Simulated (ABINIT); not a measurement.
# AgAu (P-6m2) in ABINIT: notebook

The runs below take AgAu through relaxation of cell and atoms, with LDA, PBEsol.

All numbers are computed with ABINIT 10.8.3 (patched build); they aren't measurements. Logs are shortened: lines on timing, memory, paths and dates and some standing lists are left out, and cuts for length are marked. The log counts tension as positive stress, the text compression.

### 1 Starting point

The structure is hexagonal, space group P-6m2 (No. 187). Conventional cell: a = 2.935 Å, b = 2.935 Å, c = 4.697 Å, α = 90.00°, β = 90.00°, γ = 120.00°. Around Au (site symmetry -6m2) lie 6 Ag at 2.90 Å and 6 Au at 2.94 Å. Around Ag (site symmetry -6m2) lie 6 Au at 2.90 Å and 6 Ag at 2.94 Å.

The cell comes from a database or a generator and needn't be the stable form of this composition.

### 2 Relaxation of cell and atoms, LDA

File run.abi:

```
# Pseudopotentials
pp_dirpath "./"
pseudos "Au.LDA_PW-JTH.xml, Ag.LDA_PW-JTH.xml"

# Structure
acell 3*1.0 Angstrom
rprim
     2.9351665953     0.0000000000     0.0000000000
    -1.4675832977     2.5419288359     0.0000000000
     0.0000000000     0.0000000000     4.6969050500
ntypat 2
znucl 79 47
natom 2
typat 1 2
xred
     0.6666666667     0.3333333333     0.0000000000
     0.0000000000     0.0000000000     0.5000000000
chkprim 0
chksymtnons 0
tolsym 1.0e-6

# Plane-wave basis
ecut 20.0
pawecutdg 40.0

# k points
kptopt 1
ngkpt 10 10 6
nshiftk 1
shiftk 0.0 0.0 0.0

# Exchange and correlation
ixc 7

# Bands and occupations
nband 15
occopt 3
tsmear 0.05 eV

# SCF cycle
nstep 100
tolvrs 1.0e-9

# Output
iomode 3
prtwf 0
prtden 0
prteig 0
prtebands 0
enunit 1

# Relaxation
ionmov 2
ntime 60
tolmxf 5.0e-5
optcell 2
dilatmx 1.08
ecutsm 0.5
```

Potentials or basis: JTH PAW LDA v2.0.

On the command line:

```console
> abinit run.abi > log 2>&1
```

run.abo:

```text
.Version 10.8.3 of ABINIT
 Symmetries : space group P-6 m 2 (#187); Bravais hP (primitive hexag.)
================================================================================
 Values of the parameters that define the memory need of the present run
     intxc =       0    ionmov =       2      iscf =      17    lmnmax =      18
     lnmax =       6     mgfft =      40  mpssoang =       3    mqgrid =    3001
     natom =       2  nloc_mem =       2    nspden =       1   nspinor =       1
    nsppol =       1      nsym =      12    n1xccc =       1    ntypat =       2
    occopt =       3   xclevel =       1
       mpw =        1296          nfft =       29160          nkpt =          56
 PAW method is used; the additional fine FFT grid is defined by:
   mgfftf=        60    nfftf =     77760
================================================================================
================================================================================

--------------------------------------------------------------------------------
------------- Echo of variables that govern the present computation ------------
--------------------------------------------------------------------------------
 -outvars: echo values of preprocessed input variables --------
            acell      1.8897261259E+00  1.8897261259E+00  1.8897261259E+00 Bohr
              amu      1.96966540E+02  1.07868200E+02
          chkprim           0
      chksymtnons           0
          dilatmx      1.08000000E+00
             ecut      2.00000000E+01 Hartree
           ecutsm      5.00000000E-01 Hartree
           enunit           1
           ionmov           2
                       outvar_i_n : Printing only first  50 k-points.
              ixc           7
                       outvar_i_n : Printing only first  50 k-points.
         kptrlatt       10    0    0      0   10    0      0    0    6
          kptrlen      5.32551851E+01
            natom           2
            nband          15
            ngfft          27      27      40
          ngfftdg          36      36      60
             nkpt          56
            nstep         100
             nsym          12
            ntime          60
           ntypat           2
                       prtocc : prtvol=0, do not print more k-points.
           occopt           3
          optcell           2
        pawecutdg      4.00000000E+01 Hartree
           prtden           0
        prtebands           0
           prteig           0
            prtwf           0
            rprim      2.9351665953E+00  0.0000000000E+00  0.0000000000E+00
                      -1.4675832977E+00  2.5419288359E+00  0.0000000000E+00
                       0.0000000000E+00  0.0000000000E+00  4.6969050500E+00
          spgroup         187
           tolsym      1.00000000E-06
           tolvrs      1.00000000E-09
           tsmear      1.83746611E-03 Hartree
            typat      1  2
           useylm           1
                       outvars : Printing only first  50 k-points.
           xangst      1.4675832978E+00  8.4730961188E-01  0.0000000000E+00
                       1.4675834191E-10 -8.4730968207E-11  2.3484525250E+00
            xcart      2.7733304998E+00  1.6011831103E+00  0.0000000000E+00
                       2.7733307290E-10 -1.6011832429E-10  4.4379320919E+00
             xred      6.6666666670E-01  3.3333333330E-01  0.0000000000E+00
                       3.3333336091E-11 -3.3333336091E-11  5.0000000000E-01
            znucl       79.00000   47.00000

================================================================================

 chkinp: Checking input parameters for consistency.

================================================================================
== DATASET  1 ==================================================================

--- !DatasetInfo
iteration_state: {dtset: 1, }
dimensions: {natom: 2, nkpt: 56, mband: 15, nsppol: 1, nspinor: 1, nspden: 1, mpw: 1296, }
cutoff_energies: {ecut:  20.0, pawecutdg:  40.0, }
electrons: {nelect:   2.20000000E+01, charge:   0.00000000E+00, occopt:   3.00000000E+00, tsmear:   1.83746611E-03, }
meta: {optdriver: 0, ionmov: 2, optcell: 2, iscf: 17, paral_kgb: 0, }
...

 Exchange-correlation functional for the present dataset will be:
  LDA: Perdew-Wang 92 LSD fit to Ceperley-Alder data - ixc=7
  J.P.Perdew and Y.Wang, PRB 45, 13244 (1992)

 Real(R)+Recip(G) space primitive vectors, cartesian coordinates (Bohr,Bohr^-1):
 R(1)=  5.5466610  0.0000000  0.0000000  G(1)=  0.1802886  0.1040897  0.0000000
 R(2)= -2.7733305  4.8035493  0.0000000  G(2)=  0.0000000  0.2081794  0.0000000
 R(3)=  0.0000000  0.0000000  8.8758642  G(3)=  0.0000000  0.0000000  0.1126651
 Unit cell volume ucvol=  2.3648551E+02 bohr^3
 Angles (23,13,12)=  9.00000000E+01  9.00000000E+01  1.20000000E+02 degrees

 Coarse grid specifications (used for wave-functions):

 getcut: wavevector=  0.0000  0.0000  0.0000  ngfft=  27  27  40
         ecut(hartree)=     23.328   => boxcut(ratio)=   2.07274

 Fine grid specifications (used for densities):

 getcut: wavevector=  0.0000  0.0000  0.0000  ngfft=  36  36  60
         ecut(hartree)=     46.656   => boxcut(ratio)=   2.11082

--- Pseudopotential description ------------------------------------------------
- pspini: atom type   1  psp file is ./Au.LDA_PW-JTH.xml
 Pseudopotential format is: paw10
 basis_size (lnmax)=  6 (lmn_size= 18), orbitals=   0   0   1   1   2   2
 Spheres core radius: rc_sph= 2.50869560
 Shapefunction is SIN type: shapef(r)=[sin(pi*r/rshp)/(pi*r/rshp)]**2
 Radius for shape functions =  2.26305713
 Compensation charge density is not taken into account in XC energy/potential

- pspini: atom type   2  psp file is ./Ag.LDA_PW-JTH.xml
 Pseudopotential format is: paw10
 basis_size (lnmax)=  6 (lmn_size= 18), orbitals=   0   0   1   1   2   2
 Spheres core radius: rc_sph= 2.51516130
 Shapefunction is BESSEL type: shapef(r,l)=aa(1,l)*jl(q(1,l)*r)+aa(2,l)*jl(q(2,l)*r)
 Radius for shape functions =  2.20290272
 Compensation charge density is not taken into account in XC energy/potential

   1.62381381E+03                                ecore*ucvol(ha*bohr**3)
--------------------------------------------------------------------------------

================================================================================

=== [ionmov= 2] Broyden-Fletcher-Goldfarb-Shanno method (forces)
================================================================================

--- Iteration: ( 1/60) Internal Cycle: (1/1)
--------------------------------------------------------------------------------

---SELF-CONSISTENT-FIELD CONVERGENCE--------------------------------------------
[... 820 lines left out ...]
 Difference of energy with previous step (new-old):
           Absolute (Ha)=-2.84996E-08
           Relative     =-3.92168E-10

 At Broyd/MD step   8, gradients are converged :
  max grad (force/stress) = 3.2027E-06 < tolmxf= 5.0000E-05 ha/bohr (free atoms)

================================================================================

 ----iterations are completed or convergence reached----

 Mean square residual over all n,k,spin=   56.859E-10; max=  39.675E-07
 reduced coordinates (array xred) for    2 atoms
       0.666666666700      0.333333333300      0.000000000000
       0.000000000033     -0.000000000033      0.500000000000
 rms dE/dt=  4.9438E-28; max dE/dt=  1.1612E-27; dE/dt below (all hartree)
    1       0.000000000000     -0.000000000000      0.000000000000
    2      -0.000000000000      0.000000000000      0.000000000000

 cartesian coordinates (angstrom) at end:
    1      1.42416587120469     0.82224254896553     0.00000000000000
    2      0.00000000014242    -0.00000000008222     2.32526461264814

 cartesian forces (hartree/bohr) at end:
    1     -0.00000000000000     0.00000000000000    -0.00000000000000
    2      0.00000000000000    -0.00000000000000    -0.00000000000000
 frms,max,avg= 7.8497324E-29 1.3267724E-28   0.000E+00  0.000E+00  0.000E+00 h/b

 cartesian forces (eV/Angstrom) at end:
    1     -0.00000000000000     0.00000000000000    -0.00000000000000
    2      0.00000000000000    -0.00000000000000    -0.00000000000000
 frms,max,avg= 4.0364947E-27 6.8225380E-27   0.000E+00  0.000E+00  0.000E+00 e/A
 length scales=  5.382566908406  5.382566908501  8.788226576340 bohr
              =  2.848331742157  2.848331742207  4.650529225296 angstroms
 Fermi (or HOMO) energy (eV) =   6.08258   Average Vxc (eV)= -12.56659
 Eigenvalues (   eV  ) for nkpt=  56  k points:
 kpt#   1, nband= 15, wtk=  0.00167, kpt=  0.0000  0.0000  0.0000 (reduced coord)
  -3.31512   -0.90526    1.22872    1.32314    1.32314    1.69138    1.69138    2.07608
   2.07608    3.59065    3.59065    5.27542    9.70285   21.66075   23.79153
 prteigrs : prtvol=0 or 1, do not print more k-points.

--- !EnergyTerms
iteration_state     : {dtset: 1, itime: 8, icycle: 1, }
comment             : Components of total free energy in Hartree
kinetic             :  1.93221812664511E+01
hartree             :  9.17808582511826E+00
xc                  : -1.51786333342748E+01
Ewald energy        : -7.28809717820074E+01
psp_core            :  7.36419837669963E+00
local_psp           : -2.81714861996718E+01
PAW spherical_terms :  7.69498269686872E+00
internal            : -7.26716431508162E+01
'-kT*entropy'       : -2.45580505260439E-04
total_energy        : -7.26718887313215E+01
total_energy_eV     : -1.97750283349294E+03
...

--- !EnergyTermsDC
iteration_state     : {dtset: 1, itime: 8, icycle: 1, }
comment             : '"Double-counting" decomposition of free energy'
band_energy         :  1.39421960619953E+00
Ewald energy        : -7.28809717820074E+01
psp_core            :  7.36419837669963E+00
xc_dc               : -1.67749324515933E+01
PAW spherical_terms :  8.22584831580330E+00
internal            : -7.26716379348982E+01
'-kT*entropy'       : -2.45580505260439E-04
total_energy_dc     : -7.26718835154034E+01
total_energy_dc_eV  : -1.97750269156058E+03
...

--- !EnergyTermsWithPAWCore
iteration_state     : {dtset: 1, itime: 8, icycle: 1, }
comment             : 'Components of total free energy, including PAW core contributions'
Total energy        : -2.43128040757925E+04
Total energy DC     : -2.43128040705766E+04
Total energy (eV)   : -6.61585102429250E+05
Total energy DC (eV): -6.61585102287318E+05
...

 Cartesian components of stress tensor (hartree/bohr^3)
  sigma(1 1)= -3.20261985E-08  sigma(3 2)=  0.00000000E+00
  sigma(2 2)= -3.20270057E-08  sigma(3 1)=  0.00000000E+00
  sigma(3 3)= -2.83763618E-08  sigma(2 1)=  6.56935890E-13

-Cartesian components of stress tensor (GPa)         [Pressure=  9.0646E-04 GPa]
- sigma(1 1)= -9.42243290E-04  sigma(3 2)=  0.00000000E+00
- sigma(2 2)= -9.42267041E-04  sigma(3 1)=  0.00000000E+00
- sigma(3 3)= -8.34861388E-04  sigma(2 1)=  1.93277212E-08

== END DATASET(S) ==============================================================
================================================================================

 -outvars: echo values of variables after computation  --------
            acell      5.3825669084E+00  5.3825669085E+00  8.7882265763E+00 Bohr
           etotal     -7.2671883515E+01
            fcart     -2.9702521649E-29  1.3267723967E-28 -0.0000000000E+00
                       2.9702521649E-29 -1.3267723967E-28 -0.0000000000E+00
            rprim      1.0000000000E+00  0.0000000000E+00  0.0000000000E+00
                      -5.0000000001E-01  8.6602540378E-01  0.0000000000E+00
                       0.0000000000E+00  0.0000000000E+00  1.0000000000E+00
           strten     -3.2026198478E-08 -3.2027005742E-08 -2.8376361809E-08
                       0.0000000000E+00  0.0000000000E+00  6.5693589018E-13
           xangst      1.4241658712E+00  8.2224254897E-01  0.0000000000E+00
                       1.4241659889E-10 -8.2224261708E-11  2.3252646126E+00
             xred      6.6666666670E-01  3.3333333330E-01  0.0000000000E+00
                       3.3333336091E-11 -3.3333336091E-11  5.0000000000E-01
 Calculation completed.
```

Wall time 4.5 min (1 thread of Arm Neoverse V2, shared host); peak memory 0.14 GiB.

What came out:

| Property | Result |
| --- | --- |
| Free energy | -1977.5027 eV |
| Relaxed volume | 16.34 Å³/atom |
| Relaxed cell | a = 2.848 Å, b = 2.848 Å, c = 4.651 Å, α = 90.00°, β = 90.00°, γ = 120.00° |
| Space group after relaxing (to 0.05 Å) | P-6m2 (No. 187) |
| Energy gained by relaxing | 38.4 meV/atom |
| Ionic steps | 8 |
| Pressure after relaxing | 0.0 GPa |
| Band gap on the k mesh | none (metal or under the smearing width) |
| Valence electrons inside the program's atomic spheres | Au 9.53; Ag 9.88 |

Step by step:
```
step  energy change (eV)  largest force (eV/Å)  pressure (GPa)  volume (Å³)
   1              0.0000                0.0000           -9.21        35.04
   2             -0.0470                0.0000           -5.93        34.07
   3             -0.0743                0.0000            1.24        32.44
   4             -0.0755                0.0000            0.01        32.68
   5             -0.0759                0.0000           -0.12        32.71
   6             -0.0768                0.0000           -0.15        32.71
   7             -0.0769                0.0000           -0.03        32.68
   8             -0.0769                0.0000            0.00        32.67
```

Final structure:
```xyz
2
Lattice="2.8483 0.0000 0.0000 -1.4242 2.4667 0.0000 0.0000 0.0000 4.6505" Properties=species:S:1:pos:R:3 pbc="T T T"
Au    1.4242    0.8222    0.0000
Ag    0.0000    0.0000    2.3253
```

(Part 1 of 2 ends here.)
